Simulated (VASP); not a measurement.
# CaH2O2 (P-3m1) in VASP: density of states with PBE

Aim: the density of states of CaH2O2 with PBE.

Everything below comes from runs of VASP 6.6.1. Logs are shortened: lines on timing, memory, paths and dates and some standing lists are left out, and cuts for length are marked.

## (1) Starting point

The structure is trigonal, space group P-3m1 (No. 164). Conventional cell: a = 3.543 Å, b = 3.543 Å, c = 4.840 Å, α = 90.00°, β = 90.00°, γ = 120.00°. Ca (site symmetry -3m) has 6 O at 2.34 Å as nearest neighbours. O (site symmetry 3m) has 1 H at 0.92 Å as nearest neighbours. H (site symmetry 3m) has 1 O at 0.92 Å as nearest neighbours.

## (2) Density of states, PBE

POSCAR reads:

```
CaH2O2
1.0
    3.5433483100      0.0000000000      0.0000000000
   -1.7716741500      3.0686296000      0.0000000000
    0.0000000000      0.0000000000      4.8401163200
Ca O H
1 2 2
Direct
    0.0000000000      0.0000000000      0.0000000000
    0.3333000000      0.6667000000      0.2341000000
    0.6667000000      0.3333000000      0.7659000000
    0.3333000000      0.6667000000      0.4248000000
    0.6667000000      0.3333000000      0.5752000000
```

INCAR.step1 reads:

```
ALGO = Normal ; EDIFF = 1E-6
ENCUT = 520 ; GGA = PE
ISIF = 2 ; ISMEAR = 0
LASPH = True ; LCHARG = True
LREAL = False ; LWAVE = False
NBANDS = 20 ; NELM = 100
PREC = Accurate ; SIGMA = 0.295
```

KPOINTS.step1 reads:

```
k-points
0
Gamma
  8 8 5
```

INCAR.step2 reads:

```
ALGO = Normal ; EDIFF = 1E-6
ENCUT = 520 ; GGA = PE
ICHARG = 11 ; ISIF = 2
ISMEAR = -5 ; LASPH = True
LCHARG = False ; LORBIT = 11
LREAL = False ; LWAVE = False
NBANDS = 20 ; NEDOS = 1001
NELM = 100 ; PREC = Accurate
SIGMA = 0.295
```

KPOINTS.step2 reads:

```
k-points
0
Gamma
  12 12 8
```

Potentials or basis: VASP PAW PBE potentials, release 64 (Ca_sv, O, H).

Launch:

```
$ cat potpaw_PBE.64/Ca_sv/POTCAR potpaw_PBE.64/O/POTCAR potpaw_PBE.64/H/POTCAR > POTCAR
$ cp INCAR.step1 INCAR
$ cp KPOINTS.step1 KPOINTS
$ mpirun -np 1 vasp_std > vasp.out
$ cp INCAR.step2 INCAR
$ cp KPOINTS.step2 KPOINTS
$ mpirun -np 1 vasp_std > vasp.out
```

OUTCAR:

```text
EDIFF = 1E-6
   ENCUT = 520
   GGA = PE
   ICHARG = 11
   ISIF = 2
   ISMEAR = -5
   LASPH = True
   LORBIT = 11
   LREAL = False
   NELM = 100
   PREC = Accurate

 ion  position               nearest neighbor table
   1  0.000  0.000  0.000-   2 2.34   3 2.34   2 2.34   3 2.34   3 2.34   2 2.34
   2  0.333  0.667  0.234-   4 0.92   1 2.34   1 2.34   1 2.34
   3  0.667  0.333  0.766-   5 0.92   1 2.34   1 2.34   1 2.34
   4  0.333  0.667  0.425-   2 0.92
   5  0.667  0.333  0.575-   3 0.92

  LATTYP: Found a hexagonal cell.
 ALAT       =     3.5433483100
 C/A-ratio  =     1.3659724917

  Lattice vectors:

 A1 = (   3.5433483100,   0.0000000000,   0.0000000000)
 A2 = (  -1.7716741500,   3.0686296000,   0.0000000000)
 A3 = (   0.0000000000,   0.0000000000,   4.8401163200)

Analysis of symmetry for initial positions (statically):
=====================================================================
 Subroutine PRICEL returns:
 Original cell was already a primitive cell.

 Routine SETGRP: Setting up the symmetry group for a
 hexagonal supercell.

 Subroutine GETGRP returns: Found  4 space group operations
 (whereof  4 operations were pure point group operations)
 out of a pool of 24 trial point group operations.

The static configuration has the point symmetry C_2h.

Analysis of symmetry for dynamics (positions and initial velocities):
=====================================================================
 Subroutine PRICEL returns:
 Original cell was already a primitive cell.

 Routine SETGRP: Setting up the symmetry group for a
 hexagonal supercell.

 Subroutine GETGRP returns: Found  4 space group operations
 (whereof  4 operations were pure point group operations)
 out of a pool of 24 trial point group operations.

The dynamic configuration has the point symmetry C_2h.

 Subroutine INISYM returns: Found  4 space group operations
 (whereof  4 operations are pure point group operations),
 and found     1 'primitive' translations

----------------------------------------------------------------------------------------

                                     Primitive cell

  volume of cell :      52.6277

  direct lattice vectors                    reciprocal lattice vectors
     3.543348310  0.000000000  0.000000000     0.282218939  0.162939183  0.000000000
    -1.771674150  3.068629600  0.000000000     0.000000000  0.325878366  0.000000000
     0.000000000  0.000000000  4.840116320     0.000000000  0.000000000  0.206606605

  length of vectors
     3.543348310  3.543348263  4.840116320     0.325878362  0.325878366  0.206606605

  position of ions in fractional coordinates (direct lattice)
     0.000000000  0.000000000  0.000000000
     0.333300000  0.666700000  0.234100000
     0.666700000  0.333300000  0.765900000
     0.333300000  0.666700000  0.424800000
     0.666700000  0.333300000  0.575200000

  ion indices of the primitive-cell ions
   primitive index   ion index
                 1           1
                 2           2
                 3           3
                 4           4
                 5           5

----------------------------------------------------------------------------------------

 KPOINTS: k-points

Automatic generation of k-mesh.
 Grid dimensions read from file:
 generate k-points for:   12   12    8

 Generating k-lattice:

  Cartesian coordinates                     Fractional coordinates (reciprocal lattice)
     0.023518245  0.013578265  0.000000000     0.083333333  0.000000000  0.000000000
     0.000000000  0.027156531  0.000000000     0.000000000  0.083333333  0.000000000
     0.000000000  0.000000000  0.025825826     0.000000000  0.000000000  0.125000000

  Length of vectors
     0.027156530  0.027156531  0.025825826

  Shift w.r.t. Gamma in fractional coordinates (k-lattice)
     0.000000000  0.000000000  0.000000000

 TETIRR: Found   1728 inequivalent tetrahedra from     6912

 Subroutine IBZKPT returns following result:
 ===========================================

 Found    320 irreducible k-points:

 Following reciprocal coordinates:
            Coordinates               Weight
  0.000000  0.000000  0.000000      1.000000
  0.083333 -0.000000  0.000000      4.000000
 -0.083333  0.083333  0.000000      2.000000
  0.166667  0.000000  0.000000      4.000000
 -0.166667  0.166667  0.000000      2.000000
  0.250000 -0.000000  0.000000      4.000000
[... 16 lines left out ...]
 -0.083333  0.416667  0.000000      4.000000
 -0.416667  0.333333  0.000000      4.000000
 [... further k-points ...]
   k-points           NKPTS =    320   k-points in BZ     NKDIM =    320   number of bands    NBANDS=     20
   number of dos      NEDOS =   1001   number of ions     NIONS =      5
   total plane-waves  NPLWV =  28224
   dimension x,y,z NGX =    28 NGY =   28 NGZ =   36
   dimension x,y,z NGXF=    56 NGYF=   56 NGZF=   72
   ions per type =               1   2   2
   NGX,Y,Z   is equivalent  to a cutoff of  13.14, 13.14, 12.37 a.u.
   NGXF,Y,Z  is equivalent  to a cutoff of  26.27, 26.27, 24.73 a.u.
 SYSTEM =  unknown system
   PREC   = accura    normal or accurate (medium, high low for compatibility)
   ISTART =      0    job   : 0-new  1-cont  2-samecut
   ICHARG =     11    charge: 1-file 2-atom 10-const
   ISPIN  =      1    spin polarized calculation?
   LNONCOLLINEAR =      F non collinear calculations
   LSORBIT =      F    spin-orbit coupling
   LASPH  =      T    aspherical Exc in radial PAW
   ENCUT  =  520.0 eV  38.22 Ry    6.18 a.u.   6.59  6.59  9.00*2*pi/ulx,y,z
   NELM   =    100;   NELMIN=  2; NELMDL=  0     # of ELM steps
   EDIFF  = 0.1E-05   stopping-criterion for ELM
   LREAL  =      F    real-space projection
   EDIFFG = 0.1E-04   stopping-criterion for IOM
   NSW    =      0    number of steps for IOM
   IBRION =     -1    ionic relax: 0-MD 1-quasi-New 2-CG
   NFREE  =      0    steps in history (QN), initial steepest desc. (CG)
   ISIF   =      2    stress and relaxation
   ISYM   =      2    0-nonsym 1-usesym 2-fastsym
   POTIM  = 0.5000    time-step for ionic-motion
   TEBEG  =    0.0;   TEEND  =   0.0 temperature during run
   PSTRESS=    0.0 pullay stress
   NELECT =      24.0000    total number of electrons
   NUPDOWN=      -1.0000    fix difference up-down
   EMIN   =  10.00;   EMAX   =-10.00  energy-range for DOS
   EFERMI =   0.00;   METHOD = LEGACY
   ISMEAR =    -5;   SIGMA  =   0.29  broadening in eV -4-tet -1-fermi 0-gaus
   EFERMI_NEDOS =   21; number of points for ismear=-14 and -15
   IALGO  =     38    algorithm
   IMIX   =      4    mixing-type and parameters
     AMIX     =   0.40;   BMIX     =  1.00
     AMIX_MAG =   1.60;   BMIX_MAG =  1.00
  volume/ion in A,a.u.               =      10.53        71.03
  Fermi-wavevector in a.u.,A,eV,Ry     =   1.260106  2.381256 21.604257  1.587868
  Thomas-Fermi vector in A             =   2.393633
   LORBIT       =     11    0 simple, 1 ext, 2 COOP (PROOUT), +10 PAW based schemes
   GGA     = PE    functional components
   LHFCALC =     F    Hartree Fock is set to
   AEXX    =    0.0000 exact exchange contribution
   IVDW    =     0    specifies the selected vdW correction
   LEPSILON=     F    determine dielectric tensor
   LRPA    =     F    only Hartree local field effects (RPA)
 non-spin polarized calculation
 Fermi weights with tetrahedron method with Bloechl corrections
  energy-cutoff  :      520.00
  volume of cell :       52.63
 maximum number of plane-waves:      1446

 number of electron      23.9999996 magnetization

 Free energy of the ion-electron system (eV)
  ---------------------------------------------------
  ext. energy  EPLUGINS =         0.00000000
  ---------------------------------------------------
  free energy    TOTEN  =       -27.88262194 eV

  energy without entropy =      -27.88262194  energy(sigma->0) =      -27.88262194

 E-fermi :  -0.1336     XC(G=0):  -9.1264

 val. band max:       -0.1729379311   @ k =   0.0000   0.0000   0.0000
 cond. band min:       4.2740251617   @ k =   0.0000   0.0000   0.0000
 fundamental gap:      4.4469630928
 Fermi energy:        -0.1336045096

 k-point     1 :       0.0000    0.0000    0.0000
  band No.  band energies     occupation
      1     -37.0688      2.00000
      2     -18.8023      2.00000
      3     -17.9672      2.00000
      4     -17.9671      2.00000
      5     -17.8834      2.00000
      6     -16.5101      2.00000
[... 12 lines left out ...]
     19       9.8110      0.00000
     20      13.2341      0.00000

 k-point     2 :       0.0833   -0.0000    0.0000
  band No.  band energies     occupation
      1     -37.0656      2.00000
      2     -18.7767      2.00000
      3     -18.2320      2.00000
      4     -17.9734      2.00000
      5     -17.6198      2.00000
      6     -16.5477      2.00000
[... 12 lines left out ...]
     19       9.9538      0.00000
     20      13.2681      0.00000
[... 465 lines left out ...]
      3     -18.3408      2.00000
      4     -18.0841      2.00000
      5     -17.1991      2.00000
      6     -16.7091      2.00000
[... 12 lines left out ...]
     19      11.1488      0.00000
     20      12.9161      0.00000

 k-point    24 :      -0.4167    0.3333    0.0000
  band No.  band energies     occupation
      1     -37.0276      2.00000
      2     -19.0293      2.00000
      3     -18.3408      2.00000
      4     -18.0841      2.00000
      5     -17.1988      2.00000
      6     -16.7093      2.00000
[... 12 lines left out ...]
     19      11.1494      0.00000
     20      12.9160      0.00000

 [... further k-points ...]

------------------------ aborting loop because EDIFF is reached ----------------------------------------

  FORCE on cell =-STRESS in cart. coord.  units (eV):
  Direction    XX          YY          ZZ          XY          YZ          ZX
  --------------------------------------------------------------------------------------
  -------------------------------------------------------------------------------------
  Total        1.5035832      1.5023078      6.4630118     -0.0011045     -0.0011804      0.0020445
  in kB       45.7745331     45.7357051    196.7575542     -0.0336246     -0.0359358      0.0622428
  external PRESSURE =      96.0892641 kB  Pullay stress =       0.0000000 kB

 VOLUME and BASIS-vectors are now :
 -----------------------------------------------------------------------------
  energy-cutoff  :      520.00
  volume of cell :       52.63
      direct lattice vectors                 reciprocal lattice vectors
     3.543348310  0.000000000  0.000000000     0.282218939  0.162939183  0.000000000
    -1.771674150  3.068629600  0.000000000     0.000000000  0.325878366  0.000000000
     0.000000000  0.000000000  4.840116320     0.000000000  0.000000000  0.206606605

 POSITION                                       TOTAL-FORCE (eV/Angst)
 -----------------------------------------------------------------------------------
      0.00000      0.00000      0.00000        -0.000000      0.000000      0.000000
     -0.00018      2.04586      1.13307         0.000680     -0.000393     -2.573512
      1.77185      1.02277      3.70705        -0.000680      0.000393      2.573512
     -0.00018      2.04586      2.05608         0.000212     -0.000122      2.909057
      1.77185      1.02277      2.78403        -0.000212      0.000122     -2.909057
 -----------------------------------------------------------------------------------
    total drift:                                0.000000     -0.000000     -0.000000

  FREE ENERGIE OF THE ION-ELECTRON SYSTEM (eV)
  ---------------------------------------------------
  free  energy   TOTEN  =       -27.8826219374 eV

  energy  without entropy=      -27.8826219374  energy(sigma->0) =      -27.88262194

 total charge

# of ion       s       p       d       tot
------------------------------------------
    1        2.037   5.885   0.267   8.189
    2        1.557   3.621   0.000   5.178
    3        1.557   3.621   0.000   5.178
    4        0.681   0.170   0.000   0.850
    5        0.681   0.170   0.000   0.850
--------------------------------------------------
tot          6.513  13.466   0.267  20.245
```

Wall time 2.9 min (1 thread of Intel Xeon Platinum 8488C (Sapphire Rapids), shared host); peak memory 0.41 GiB.

Results:

```
Valence electrons inside the program's atomic spheres : Ca 8.19; O 5.18; H 0.85
```

States per cell in windows of 1 eV (zero at the valence-band top; states under -8 eV left out):
| from (eV) | total | O2_p | O3_p | Ca1_d | H4_s | H5_s | Ca1_p |
| --- | --- | --- | --- | --- | --- | --- | --- |
| -8.0 | 0.00 | 0.00 | 0.00 | 0.00 | 0.00 | 0.00 | 0.00 |
| -7.0 | 0.00 | 0.00 | 0.00 | 0.00 | 0.00 | 0.00 | 0.00 |
| -6.0 | 0.44 | 0.11 | 0.11 | 0.01 | 0.04 | 0.04 | 0.00 |
| -5.0 | 3.37 | 0.88 | 0.88 | 0.05 | 0.31 | 0.31 | 0.05 |
| -4.0 | 0.18 | 0.05 | 0.05 | 0.00 | 0.02 | 0.02 | 0.00 |
| -3.0 | 0.00 | 0.00 | 0.00 | 0.00 | 0.00 | 0.00 | 0.00 |
| -2.0 | 3.59 | 1.06 | 1.06 | 0.12 | 0.01 | 0.01 | 0.03 |
| -1.0 | 4.60 | 1.50 | 1.50 | 0.08 | 0.00 | 0.00 | 0.08 |
| 0.0 | 0.00 | 0.00 | 0.00 | 0.00 | 0.00 | 0.00 | 0.00 |
| 1.0 | 0.00 | 0.00 | 0.00 | 0.00 | 0.00 | 0.00 | 0.00 |
| 2.0 | 0.00 | 0.00 | 0.00 | 0.00 | 0.00 | 0.00 | 0.00 |
| 3.0 | 0.00 | 0.00 | 0.00 | 0.00 | 0.00 | 0.00 | 0.00 |
| 4.0 | 0.04 | 0.00 | 0.00 | 0.00 | 0.00 | 0.00 | 0.00 |
| 5.0 | 0.31 | 0.02 | 0.02 | 0.01 | 0.00 | 0.00 | 0.00 |
| 6.0 | 1.34 | 0.06 | 0.06 | 0.42 | 0.00 | 0.00 | 0.01 |
| 7.0 | 3.49 | 0.14 | 0.14 | 1.50 | 0.03 | 0.03 | 0.02 |
